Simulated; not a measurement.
# AlGaP₂: a line through a two-coordinate scan

Aim: follow the energy of AlGaP₂ (P-4m2, No. 115; 4 atoms in the cell) along one coordinate, shift of P3 along [0 0 1], with the other held at volume per atom at fixed shape = 20.30 Å³.

Method: DFT PBEsol, scalar-relativistic, plane waves, PAW.

18 further runs of the same task are left out: 18 set aside as unsound or not needed.

### Step 1. The starting structure

Symmetry: P-4m2, No. 115, tetragonal system. Conventional cell: a = 3.859 Å, b = 3.859 Å, c = 5.452 Å, α = 90.00°, β = 90.00°, γ = 90.00°. Al (site symmetry -4m2) has 4 P at 2.36 Å as nearest neighbours. Around Ga (site symmetry -4m2) lie 4 P at 2.36 Å. Around P (site symmetry 2mm) lie 2 Ga at 2.36 Å and 2 Al at 2.36 Å.

Coordinates:

```cif
data_structure
_symmetry_space_group_name_H-M 'P 1'
_symmetry_Int_Tables_number 1
_cell_length_a 3.8592
_cell_length_b 3.8592
_cell_length_c 5.4524
_cell_angle_alpha 90.000
_cell_angle_beta 90.000
_cell_angle_gamma 90.000
_cell_volume 81.20
loop_
_atom_site_label
_atom_site_type_symbol
_atom_site_fract_x
_atom_site_fract_y
_atom_site_fract_z
_atom_site_occupancy
Al1 Al 0.50000 0.50000 0.50000 1
Ga1 Ga 0.00000 0.00000 0.00000 1
P1 P 0.00000 0.50000 0.24972 1
P2 P 0.50000 0.00000 0.75028 1
```

It goes back to an entry of the Materials Project, which need not be the stable form.

It is the result of an earlier relaxation at this level (volume 20.30 Å³/atom; gap on the mesh: 1.48 eV).

### Step 2. The scan

Atoms count from 1 in the order of the input.

The energy is mapped over a free internal coordinate and the cell.

The axes are (1) shift of P3 along [0 0 1], its symmetry partners moved as symmetry demands (measured in the relaxed cell): 7 values from −0.250 Å; (2) volume per atom at fixed shape: 7 values from 17.46 to 23.14 Å³.

Nothing else is relaxed (all other coordinates fixed). Energies count from the relaxed crystal. Points are written as (first, second).

### Step 3. The run at (−0.250 Å, 20.30 Å³)

input.yaml

```yaml
crystal:
  lattice:
    - [3.8591861182, 0.0, 0.0]
    - [0.0, 3.8591861182, 0.0]
    - [0.0, 0.0, 5.4524018408]
  atoms:
    - { symbol: Al, position: [0.5, 0.5, 0.5] }
    - { symbol: Ga, position: [0.0, 0.0, 0.0] }
    - { symbol: P, position: [0.0, 0.5, 0.2038653562] }
    - { symbol: P, position: [0.5, 0.0, 0.7961346438] }
basis:
  ecutwfc: 420
kpoints:
  mp_grid: { grid: [8, 8, 6] }
hamiltonian:
  xc: pbesol
  pseudopotentials: { kind: paw, paw: { folder: soft_1 } }
scf:
  occupations: { method: gaussian, width: 0.05 }
output:
  forces: true
  stress: true
  eigenvalues: true
  write_density: true
  write_potential: true
  elf: true
  volumetric_format: npy
```

The run is started by

```
dft run input.yaml --threads 1 --pin off --max-ram 2048MiB --backend cpu --events-out ev --progress --plain --runs-dir out
```

Log, shortened:

```text
Warning: <dir> the record states the generating functional pbe (its physics header spells it `PBE`), which answers neither for hamiltonian.xc's functional nor for the pbesol family's — results may be inconsistent (PPs are generated against a specific XC)
[...]
Warning: RAYON_NUM_THREADS=1 ignored (pool sized by the plan → 1); use --threads N
[...]
Pseudopotentials: kind: paw
Pseudopotential: Al, paw, valence charge 3, recommended cutoff 420 eV (normal), <dir>
Pseudopotential: Ga, paw, valence charge 13, recommended cutoff 420 eV (normal), <dir>
Pseudopotential: P, paw, valence charge 5, recommended cutoff 420 eV (normal), <dir>
Functional definition: PBEsol
[...]
Crystal: 4 atoms, lattice volume = 81.204 Å³
Basis set: ecut = 420 eV, 1611 PW (Γ), exchange–correlation on 54×54×80 points (8 copies of the dense FFT grid, shifted against one another)
Bands: 17, of which v1, the nominal top of the filled ones, is band 13 counted from 1 (12 counted from 0)
Symmetry: 8 space group operations
Space group: P-4m2 (ITA 115), of the structure as read, at distance tolerance 4.3e-5 Å
k-points: 60 of 384 (time reversal used)
[...]
SCF iter   1: F=—  HF=-5749.369917 eV  |F-HF|=—  |Δ(HF+E_count)|=         —  Δρ=4.49e-2  dr2=1.76e0  ethr=3.10e-3  ⟨swp⟩=7.3  Hψ=6528  notcnv=0
[...]
SCF iter   8: F=-5748.887603 eV  HF=-5748.887603 eV  |F-HF|=1.88e-9  |Δ(HF+E_count)|=   2.31e-7  Δρ=5.71e-6  dr2=1.51e-8  ethr=3.85e-10  ⟨swp⟩=12.2  Hψ=8569  notcnv=0
[...]
SCF converged after 8 iterations
Free energy (F): -5748.887603 eV
[...]
E sigma→0 (E₀):  -5748.887603 eV
Fermi energy:    6.904126 eV
[...]
--- Forces (eV/Å), atoms counted from 1 ---
  atom   1  Al    -0.00000000     0.00000000     0.00000000
  atom   2  Ga    -0.00000000     0.00000000     0.00000000
  atom   3  P      0.00000000     0.00000000     3.53752622
  atom   4  P      0.00000000     0.00000000    -3.53752622
[...]
--- Stress (GPa, compression-positive) ---
        3.899592       0.000000      -0.000000
        0.000000       3.899592       0.000000
       -0.000000       0.000000      -0.152918
  P = ⅓ Tr σ = 2.5488 GPa (25.488 kbar)
--- Band table (eV; the first three rows and the last of 60) ---
  k-point 0: bands = ["-8.7258", "-8.5591", "-8.5591", "-8.5151", "-8.4335", "-6.3386", "-3.1190", "0.2273", "3.2542", "3.2542", "5.8267", "6.2515", "6.2515", "7.6598", "7.7225", "8.5726", "10.2519"]
[...]
```

Run time: 14 s. Hardware: 1 thread of Arm Neoverse V1, shared host; peak memory 0.38 GiB.

Density in a lattice plane of the grid's cell (edges 3.86 and 5.45 Å, at 0.000 of the third edge), which holds Ga and P.

Ten even steps from ' ' (0.01 e/Å³) to '@' (50.91 e/Å³):
```
==::                          ::
                                
                                
                                
                                
                                
                                
                                
                                
                                
                                
                                
                                
                                
                                
                                
                                
                                
==::                          ::
@@++..                      ..++
```
Columns run along the first of these edges and rows up along the second, over one cell in 16 and 20 even steps from the bottom left corner. Atoms in the plane (fractional): Ga at (0.00, 0.00), P at (0.50, 0.80).

ELF in the same plane.

Values, 12 rows by 8 columns:
```
0.06 0.20 0.65 0.87 0.63 0.87 0.65 0.20
0.24 0.39 0.86 0.56 0.02 0.56 0.86 0.39
0.23 0.46 0.74 0.35 0.01 0.35 0.74 0.46
0.07 0.23 0.57 0.71 0.70 0.71 0.57 0.23
0.02 0.08 0.36 0.65 0.75 0.65 0.36 0.08
0.01 0.03 0.12 0.35 0.46 0.35 0.12 0.03
0.02 0.02 0.04 0.09 0.14 0.09 0.04 0.02
0.07 0.06 0.04 0.03 0.03 0.03 0.04 0.06
0.23 0.18 0.08 0.03 0.01 0.03 0.08 0.18
0.24 0.24 0.19 0.07 0.04 0.07 0.19 0.24
0.06 0.18 0.24 0.29 0.29 0.29 0.24 0.18
0.41 0.08 0.34 0.71 0.72 0.71 0.34 0.08
```
Columns run along the first of these edges and rows up along the second, over one cell in 8 and 12 even steps from the bottom left corner. Atoms in the plane (fractional): Ga at (0.00, 0.00), P at (0.50, 0.80).

Both are smooth fields of the valence electrons: close to the nuclei they are not physical.

Outside the cores ELF peaks at 0.93 on the Al–P line, 1.2 Å from Al; 0.90 on the P–Ga line, 0.8 Å from P.

That is 223 meV/atom from the zero.

### Step 4. Point (−0.167 Å, 20.30 Å³)

Edit input.yaml of step 3 so:

```diff
@@ -8,4 +8,4 @@
     - { symbol: Ga, position: [0.0, 0.0, 0.0] }
-    - { symbol: P, position: [0.0, 0.5, 0.2038653562] }
-    - { symbol: P, position: [0.5, 0.0, 0.7961346438] }
+    - { symbol: P, position: [0.0, 0.5, 0.2191430269] }
+    - { symbol: P, position: [0.5, 0.0, 0.7808569731] }
 basis:
@@ -23,5 +23 @@
   eigenvalues: true
-  write_density: true
-  write_potential: true
-  elf: true
-  volumetric_format: npy
```

The run is started by

```
dft run input.yaml --threads 1 --pin off --max-ram 2048MiB --backend cpu --events-out ev --progress --plain --runs-dir out
```

Log, shortened:

```text
Warning: <dir> the record states the generating functional pbe (its physics header spells it `PBE`), which answers neither for hamiltonian.xc's functional nor for the pbesol family's — results may be inconsistent (PPs are generated against a specific XC)
[...]
Warning: RAYON_NUM_THREADS=1 ignored (pool sized by the plan → 1); use --threads N
[...]
[... 5 set-up lines as earlier in the session ...]
[...]
Crystal: 4 atoms, lattice volume = 81.204 Å³
Basis set: ecut = 420 eV, 1611 PW (Γ), exchange–correlation on 54×54×80 points (8 copies of the dense FFT grid, shifted against one another)
Bands: 17, of which v1, the nominal top of the filled ones, is band 13 counted from 1 (12 counted from 0)
[... 1 set-up line as earlier in the session ...]
[...]
SCF iter   1: F=—  HF=-5749.849372 eV  |F-HF|=—  |Δ(HF+E_count)|=         —  Δρ=4.51e-2  dr2=1.66e0  ethr=3.10e-3  ⟨swp⟩=7.3  Hψ=6553  notcnv=0
[...]
SCF iter   8: F=-5749.382144 eV  HF=-5749.382144 eV  |F-HF|=3.30e-9  |Δ(HF+E_count)|=   2.11e-7  Δρ=5.31e-6  dr2=1.32e-8  ethr=3.85e-10  ⟨swp⟩=7.5  Hψ=5560  notcnv=0
[...]
SCF converged after 8 iterations
Free energy (F): -5749.382144 eV
[...]
E sigma→0 (E₀):  -5749.382144 eV
Fermi energy:    6.814580 eV
[...]
--- Forces (eV/Å), atoms counted from 1 ---
  atom   1  Al    -0.00000000     0.00000000     0.00000000
  atom   2  Ga    -0.00000000     0.00000000     0.00000000
  atom   3  P      0.00000000     0.00000000     2.38907626
  atom   4  P      0.00000000     0.00000000    -2.38907626
[...]
--- Stress (GPa, compression-positive) ---
        1.549401       0.000000      -0.000000
        0.000000       1.549401       0.000000
       -0.000000       0.000000       0.096620
  P = ⅓ Tr σ = 1.0651 GPa (10.651 kbar)
--- Band table (eV; the first three rows and the last of 60) ---
  k-point 0: bands = ["-8.5985", "-8.4667", "-8.4667", "-8.4155", "-8.3524", "-6.2112", "-3.2287", "0.0963", "3.4178", "3.4178", "5.9999", "6.1215", "6.1215", "7.5064", "7.7111", "8.6598", "10.1830"]
[...]
```

Wall time 9.9 s (1 thread of Arm Neoverse V1, shared host); peak memory 0.38 GiB.

Energy on the map's scale: 100 meV/atom.

### Step 5. Point (−0.083 Å, 20.30 Å³)

Edit input.yaml of step 4 so:

```diff
@@ -8,4 +8,4 @@
     - { symbol: Ga, position: [0.0, 0.0, 0.0] }
-    - { symbol: P, position: [0.0, 0.5, 0.2191430269] }
-    - { symbol: P, position: [0.5, 0.0, 0.7808569731] }
+    - { symbol: P, position: [0.0, 0.5, 0.2344390382] }
+    - { symbol: P, position: [0.5, 0.0, 0.7655609618] }
 basis:
```

The run is started by

```
dft run input.yaml --threads 1 --pin off --max-ram 2048MiB --backend cpu --events-out ev --progress --plain --runs-dir out
```

Log, shortened:

```text
Warning: <dir> the record states the generating functional pbe (its physics header spells it `PBE`), which answers neither for hamiltonian.xc's functional nor for the pbesol family's — results may be inconsistent (PPs are generated against a specific XC)
[...]
Warning: RAYON_NUM_THREADS=1 ignored (pool sized by the plan → 1); use --threads N
[...]
[... 5 set-up lines as earlier in the session ...]
[...]
Crystal: 4 atoms, lattice volume = 81.204 Å³
Basis set: ecut = 420 eV, 1611 PW (Γ), exchange–correlation on 54×54×80 points (8 copies of the dense FFT grid, shifted against one another)
Bands: 17, of which v1, the nominal top of the filled ones, is band 13 counted from 1 (12 counted from 0)
[... 1 set-up line as earlier in the session ...]
[...]
SCF iter   1: F=—  HF=-5750.143792 eV  |F-HF|=—  |Δ(HF+E_count)|=         —  Δρ=4.54e-2  dr2=1.60e0  ethr=3.10e-3  ⟨swp⟩=7.1  Hψ=6524  notcnv=0
[...]
SCF iter   8: F=-5749.681569 eV  HF=-5749.681569 eV  |F-HF|=7.12e-9  |Δ(HF+E_count)|=   1.94e-7  Δρ=6.30e-6  dr2=2.04e-8  ethr=3.85e-10  ⟨swp⟩=7.4  Hψ=5491  notcnv=0
[...]
SCF converged after 8 iterations
Free energy (F): -5749.681569 eV
[...]
E sigma→0 (E₀):  -5749.681569 eV
Fermi energy:    6.733411 eV
[...]
--- Forces (eV/Å), atoms counted from 1 ---
  atom   1  Al    -0.00000000     0.00000000     0.00000000
  atom   2  Ga    -0.00000000     0.00000000     0.00000000
  atom   3  P      0.00000000     0.00000000     1.19728016
  atom   4  P      0.00000000     0.00000000    -1.19728016
[...]
--- Stress (GPa, compression-positive) ---
        0.249339       0.000000      -0.000000
        0.000000       0.249339       0.000000
       -0.000000       0.000000       0.134269
  P = ⅓ Tr σ = 0.2110 GPa (2.110 kbar)
--- Band table (eV; the first three rows and the last of 60) ---
  k-point 0: bands = ["-8.5017", "-8.3953", "-8.3953", "-8.3437", "-8.2970", "-6.1159", "-3.3103", "-0.0086", "3.5200", "3.5200", "6.0250", "6.0250", "6.0364", "7.4304", "7.7359", "8.7105", "10.1417"]
[...]
```

It took 9.8 s on 1 thread of Arm Neoverse V1, shared host; peak memory 0.38 GiB.

That is 25 meV/atom from the zero.

### Step 6. Point (0.167 Å, 20.30 Å³)

Edit input.yaml of step 5 so:

```diff
@@ -8,4 +8,4 @@
     - { symbol: Ga, position: [0.0, 0.0, 0.0] }
-    - { symbol: P, position: [0.0, 0.5, 0.2344390382] }
-    - { symbol: P, position: [0.5, 0.0, 0.7655609618] }
+    - { symbol: P, position: [0.0, 0.5, 0.2802903909] }
+    - { symbol: P, position: [0.5, 0.0, 0.7197096091] }
 basis:
```

The run is started by

```
dft run input.yaml --threads 1 --pin off --max-ram 2048MiB --backend cpu --events-out ev --progress --plain --runs-dir out
```

Log, shortened:

```text
Warning: <dir> the record states the generating functional pbe (its physics header spells it `PBE`), which answers neither for hamiltonian.xc's functional nor for the pbesol family's — results may be inconsistent (PPs are generated against a specific XC)
[...]
Warning: RAYON_NUM_THREADS=1 ignored (pool sized by the plan → 1); use --threads N
[...]
[... 5 set-up lines as earlier in the session ...]
[...]
Crystal: 4 atoms, lattice volume = 81.204 Å³
Basis set: ecut = 420 eV, 1611 PW (Γ), exchange–correlation on 54×54×80 points (8 copies of the dense FFT grid, shifted against one another)
Bands: 17, of which v1, the nominal top of the filled ones, is band 13 counted from 1 (12 counted from 0)
[... 1 set-up line as earlier in the session ...]
[...]
SCF iter   1: F=—  HF=-5749.924727 eV  |F-HF|=—  |Δ(HF+E_count)|=         —  Δρ=4.72e-2  dr2=1.73e0  ethr=3.10e-3  ⟨swp⟩=7.2  Hψ=6533  notcnv=0
[...]
SCF iter   8: F=-5749.393671 eV  HF=-5749.393671 eV  |F-HF|=1.23e-8  |Δ(HF+E_count)|=   1.92e-8  Δρ=6.30e-6  dr2=1.79e-8  ethr=3.85e-10  ⟨swp⟩=7.1  Hψ=5472  notcnv=0
[...]
SCF converged after 8 iterations
Free energy (F): -5749.393671 eV
[...]
E sigma→0 (E₀):  -5749.393671 eV
Fermi energy:    6.376998 eV
[...]
--- Forces (eV/Å), atoms counted from 1 ---
  atom   1  Al     0.00000000     0.00000000     0.00000000
  atom   2  Ga    -0.00000000     0.00000000     0.00000000
  atom   3  P      0.00000000     0.00000000    -2.28540769
  atom   4  P      0.00000000     0.00000000     2.28540769
[...]
--- Stress (GPa, compression-positive) ---
        2.555547       0.000000      -0.000000
        0.000000       2.555547       0.000000
       -0.000000       0.000000      -0.667632
  P = ⅓ Tr σ = 1.4812 GPa (14.812 kbar)
--- Band table (eV; the first three rows and the last of 60) ---
  k-point 0: bands = ["-8.3861", "-8.3141", "-8.3141", "-8.2786", "-8.2737", "-6.0657", "-3.3776", "-0.1376", "3.4175", "3.4175", "5.4378", "5.9927", "5.9927", "7.6465", "7.9522", "8.6669", "10.1328"]
[...]
```

Wall time 11 s (1 thread of Arm Neoverse V1, shared host); peak memory 0.38 GiB.

That is 97 meV/atom from the zero.

### Step 7. Point (0.250 Å, 20.30 Å³)

Edit input.yaml of step 6 so:

```diff
@@ -8,4 +8,4 @@
     - { symbol: Ga, position: [0.0, 0.0, 0.0] }
-    - { symbol: P, position: [0.0, 0.5, 0.2802903909] }
-    - { symbol: P, position: [0.5, 0.0, 0.7197096091] }
+    - { symbol: P, position: [0.0, 0.5, 0.2955680616] }
+    - { symbol: P, position: [0.5, 0.0, 0.7044319384] }
 basis:
```

The run is started by

```
dft run input.yaml --threads 1 --pin off --max-ram 2048MiB --backend cpu --events-out ev --progress --plain --runs-dir out
```

Log, shortened:

```text
Warning: <dir> the record states the generating functional pbe (its physics header spells it `PBE`), which answers neither for hamiltonian.xc's functional nor for the pbesol family's — results may be inconsistent (PPs are generated against a specific XC)
[...]
Warning: RAYON_NUM_THREADS=1 ignored (pool sized by the plan → 1); use --threads N
[...]
[... 5 set-up lines as earlier in the session ...]
[...]
Crystal: 4 atoms, lattice volume = 81.204 Å³
Basis set: ecut = 420 eV, 1611 PW (Γ), exchange–correlation on 54×54×80 points (8 copies of the dense FFT grid, shifted against one another)
Bands: 17, of which v1, the nominal top of the filled ones, is band 13 counted from 1 (12 counted from 0)
[... 1 set-up line as earlier in the session ...]
[...]
SCF iter   8: F=-5748.926411 eV  HF=-5748.926411 eV  |F-HF|=8.95e-9  |Δ(HF+E_count)|=   2.43e-7  Δρ=6.43e-6  dr2=2.61e-8  ethr=3.85e-10  ⟨swp⟩=7.2  Hψ=5371  notcnv=0
[...]
SCF converged after 8 iterations
Free energy (F): -5748.926411 eV
[...]
E sigma→0 (E₀):  -5748.926411 eV
Entropy (-TS):   -0.000000 eV (-0.000 meV/atom)
Fermi energy:    6.219865 eV
[...]
--- Forces (eV/Å), atoms counted from 1 ---
  atom   1  Al    -0.00000000     0.00000000     0.00000000
  atom   2  Ga    -0.00000000     0.00000000     0.00000000
  atom   3  P      0.00000000     0.00000000    -3.30554406
  atom   4  P      0.00000000     0.00000000     3.30554406
[...]
--- Stress (GPa, compression-positive) ---
        5.278783       0.000000      -0.000000
        0.000000       5.278783       0.000000
       -0.000000       0.000000      -1.189426
  P = ⅓ Tr σ = 3.1227 GPa (31.227 kbar)
--- Band table (eV; the first three rows and the last of 60) ---
  k-point 0: bands = ["-8.3937", "-8.3238", "-8.3238", "-8.3018", "-8.2947", "-6.1289", "-3.3398", "-0.1187", "3.2655", "3.2655", "5.1431", "6.0634", "6.0634", "7.5670", "8.2419", "8.6046", "10.1583"]
[...]
```

Wall time 10 s (1 thread of Arm Neoverse V1, shared host); peak memory 0.38 GiB.

On the map this point reads 214 meV/atom.

### Step 8. What came out

| shift of P3 along [0 0 1], its symmetry partners moved as symmetry demands (measured in the relaxed cell) (Å) | step | energy (meV/atom) | slope (meV/atom per Å) | pressure (GPa) | band gap on the k-mesh (eV) | largest force on an atom (eV/Å) |
| --- | --- | --- | --- | --- | --- | --- |
| −0.250 | 3 | 223 | −1769 | 2.55 | 1.30 | 3.54 |
| −0.167 | 4 | 100 | −1195 | 1.06 | 1.39 | 2.39 |
| −0.083 | 5 | 25 | −599 | 0.21 | 1.39 | 1.20 |
| 0.000 | – | 0 | 0 | 0.00 | 1.48 | 0.00 |
| 0.083 | – | 25 | 586 | 0.43 | 1.19 | 1.17 |
| 0.167 | 6 | 97 | 1143 | 1.48 | 0.77 | 2.29 |
| 0.250 | 7 | 214 | 1653 | 3.12 | 0.31 | 3.31 |

Energies count from the relaxed crystal. Rows without a step come from runs not printed here or follow by symmetry. Slopes come from the forces (and the stress, where the cell changes), not from differences of energies.

What this shows: The lowest point of the line is at 0.000 Å, 0 meV/atom from the zero. Energies and slopes round the minimum, fitted together, put the minimum at 0.0000 Å, with a curvature of about 7100 meV/atom per Å². The highest point computed, at −0.250 Å, lies 223 meV/atom above the lowest. This is one cut through a surface in two coordinates; it holds the lowest point sampled, which need not be a minimum. With the other coordinates free, the energies away from the reference would be the same or lower.

The gaps are Kohn-Sham values of a semilocal functional, not quasiparticle or optical gaps. Such gaps usually fall short of the measured ones.
